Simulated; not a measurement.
InF3:

```
In F
1.0
     2.60214    1.50235    4.90751
    -2.60214    1.50235    4.90751
     0.00000   -3.00469    4.90751
In F
2 6
Direct
  0.50000 0.50000 0.50000
  0.00000 0.00000 0.00000
  0.60429 0.89571 0.25000
  0.10429 0.75000 0.39571
  0.75000 0.39571 0.10429
  0.39571 0.10429 0.75000
  0.25000 0.60429 0.89571
  0.89571 0.25000 0.60429
```

The cell comes from a database or a generator and needn't be the stable form of this composition.

| Quantity | Value |
| --- | --- |
| Program | unnamed code |
| Task | relaxation of cell and atoms |
| Functional | LDA |
| Potentials or basis | built-in PAW |
| Cutoff | 420 eV (not typed: the program's choice for these potentials) |
| k mesh | 6 × 6 × 6 |
| Occupations | fermi-dirac, width 0.05 eV |
| Spin | no spin polarisation |

At the start: volume 14.39 Å³/atom.

Task: How do energy, volume and symmetry change on relaxing?

Result: It ends after 10 steps and the volume is 13.60 Å³/atom (-5.5 %); space group R-3c (No. 167, to 0.05 Å).

The path:
```csv
step,energy change (eV),largest force (eV/Å),volume (Å³)
1,0.0000,0.2038,115.11
2,-0.0786,0.0095,110.77
3,-0.0798,0.0000,110.59
4,-0.0581,0.0008,110.59
5,-0.0636,0.0134,109.86
6,-0.0678,0.0054,109.22
7,-0.0683,0.0005,109.14
8,-0.0598,0.0002,109.14
9,-0.0620,0.0009,108.81
10,-0.0600,0.0008,108.81
```

Final structure:
```
In F
1.0
     2.54538    1.46958    4.84806
    -2.54538    1.46958    4.84806
     0.00000   -2.93916    4.84806
In F
2 6
Direct
  0.50000 0.50000 0.50000
  0.00000 0.00000 0.00000
  0.59653 0.90347 0.25000
  0.09653 0.75000 0.40347
  0.75000 0.40347 0.09653
  0.40347 0.09653 0.75000
  0.25000 0.59653 0.90347
  0.90347 0.25000 0.59653
```

Caveat: the plane-wave basis is chosen anew once the cell has moved, so the energies of steps on either side of that aren't comparable; the pressure holds a Pulay correction of +1.0 GPa for the finite cutoff; the PAW data sets come from PBE, with cores solved anew for the run's functional, which leaves a small shift of forces and pressure.

The LDA cell relaxation behind this (8 atoms in its input) took 53 s of wall time on 4 threads of Intel Xeon at 2.5 GHz (Skylake/Cascade Lake), with a peak memory of 0.53 GiB. The command was `dft run input.yaml --threads 4 --pin off --max-ram 11264MiB --backend cpu --events-out ev --progress --plain --runs-dir out`. The host was shared with other jobs. The program was a development build.
